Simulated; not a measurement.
IF7, one structure, two calculations

Cell: a computed structure from the Materials Project (it need not be an observed phase), atoms as given.

Space group Aea2 (No. 41); a = 9.7880, b = 8.8369, c = 6.8279 Å.

| site | Wyckoff | site symmetry | x | y | z |
| --- | --- | --- | --- | --- | --- |
| I | 4a | ..2 | 0.0000 | 0.0000 | 0.3660 |
| F3 | 8b | 1 | 0.1606 | 0.8980 | 0.2819 |
| F4 | 8b | 1 | 0.5837 | 0.0866 | 0.0912 |
| F6 | 8b | 1 | 0.6046 | 0.3259 | 0.3644 |
| F11 | 4a | ..2 | 0.0000 | 0.0000 | 0.0872 |

One atom of each set is listed; the run and its k-mesh use a cell of 16 atoms with edges of 9.79, 5.58, 5.58 Å.

First run. The numbers come from a DFT calculation (PBE, plane waves and PAW, scalar-relativistic, 420 eV cutoff, Γ-centred 2×4×4 k-points, Fermi–Dirac smearing 0.02 eV).

```csv
site,V_zz (10²¹ V/m²),η
I,6.50,0.02
F3,25.9,0.28
F4,25.8,0.27
F6,25.1,0.07
F11,25.8,0.28
```

Second run. The same atoms and settings, except that the functional is r2SCAN and the cutoff is 500 eV.

(1) What does the second run give?

Answers

(1) 

```csv
site,V_zz,η,change of V_zz
I,7.16,0.02,+0.66
F3,26.6,0.28,+0.77
F4,26.6,0.27,+0.76
F6,26.0,0.07,+0.87
F11,26.6,0.29,+0.76
```

The largest change of V_zz is on F6, from 25.1 to 26.0. In per cent, |V_zz| changes by +10 on I, +3 on F (all sites that start above 0.5).

Without spin–orbit coupling the gradients at and beside I can be off by some per cent, at some sites by more.
For the second run: The largest force is 0.8 eV/Å, so the atoms aren't at the calculated equilibrium and relaxing them would move these values. With these PAW files V_zz is typically within 2 to 3 % of all-electron values, but misses above 10 % occur on I.

Time and hardware: of two timed runs behind this (inputs of 16 atoms), the shorter needed 48 s of wall time and the longer 96 s, on one thread of Arm Neoverse V1. Launch command: `dft run input.yaml --threads 1 --pin off --max-ram 2560MiB --backend cpu --events-out ev --progress --plain --runs-dir out`. The hosts were shared, so the times are rough. The program was a development build.
